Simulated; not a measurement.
**Calculated 113In NMR of the central transition for Li₃In₂P₃O₁₂**

Cell: a computed structure from the Materials Project (it need not be an observed phase).

```cif
data_Li3In2P3O12
_symmetry_space_group_name_H-M 'R-3:H'
_symmetry_Int_Tables_number 148
_cell_length_a 8.5104
_cell_length_b 8.5104
_cell_length_c 23.2300
_cell_angle_alpha 90.000
_cell_angle_beta 90.000
_cell_angle_gamma 120.000
loop_
_atom_site_label
_atom_site_type_symbol
_atom_site_symmetry_multiplicity
_atom_site_Wyckoff_symbol
_atom_site_fract_x
_atom_site_fract_y
_atom_site_fract_z
Li Li 18 f 0.3521 0.3078 0.3802
In7 In 6 c 0.0000 0.0000 0.6543
In9 In 6 c 0.0000 0.0000 0.1460
P P 18 f 0.9644 0.6302 0.5844
O17 O 18 f 0.8278 0.2676 0.4212
O21 O 18 f 0.3391 0.8732 0.4699
O27 O 18 f 0.9017 0.7444 0.3014
O33 O 18 f 0.1381 0.8976 0.3964
```

One atom of each set is listed; the run and its k-mesh use a cell of 40 atoms with edges of 9.17, 9.17, 9.17 Å.

All values are calculated (DFT, PBE, plane waves and PAW, scalar-relativistic, 420 eV cutoff, Γ-centred 3×3×3 k-points, Fermi–Dirac smearing 0.02 eV), not measured.

113In has I = 9/2 and Q = 761.0 mb (Pyykkö 2018); at 16.4 T its Larmor frequency is ν₀ = 153.6 MHz (from the bare nuclear moment; shielding lowers the observed one by a per cent or two). Only the quadrupole interaction is simulated: positions count from each site's isotropic chemical shift, and shift anisotropy, dipolar and J coupling are left out.

Simulated pattern of one In site (static powder, Gaussian broadening 7 kHz):

(offset (kHz), height): (-220.6, 0), (-205.3, 93), (-190.0, 100), (-174.6, 65), (-159.3, 52), (-144.0, 46), (-128.7, 42), (-113.3, 39), (-98.0, 37), (-82.7, 36), (-67.4, 34), (-52.0, 34), (-36.7, 34), (-21.4, 33), (-6.1, 33), (9.2, 26), (24.6, 28), (39.9, 30), (55.2, 32), (70.5, 37), (85.9, 45), (101.2, 71), (116.5, 66), (131.8, 0)

(1) Which |C_Q| and η does the pattern imply?

## Answers

(1) The pattern spans 317 kHz before broadening and its centre of gravity is at -60.9 kHz, which fixes P_Q; the places of the horns and steps fix η. That gives P_Q = 82.0 MHz, |C_Q| = 82.0 MHz and η = 0.00, the values that the calculation gives site In7 (6 O at 2.13–2.16 Å). The other sites have |C_Q| = 43.9 MHz. The sign of C_Q can't be read from the pattern.

An axis of threefold or higher order runs through In7, so V_zz lies along it and η is zero.

At this cell the PBE pressure is 7 GPa, so with PBE the cell would grow if it were relaxed. The entry's cell may itself be off. The largest force is 0.8 eV/Å, so the atoms aren't at the calculated equilibrium and relaxing them would move these values. Without spin–orbit coupling (the program notes it for In) the gradients can shift by some per cent, and by up to a factor of two, as the program warns.

The run behind this (40 atoms in its input) took 67 s (wall time) on one thread of Arm Neoverse V2. Command: `dft run input.yaml --threads 1 --pin off --max-ram 2560MiB --backend cpu --events-out ev --progress --plain --runs-dir out`. The host was shared with other jobs. The program was a development build.
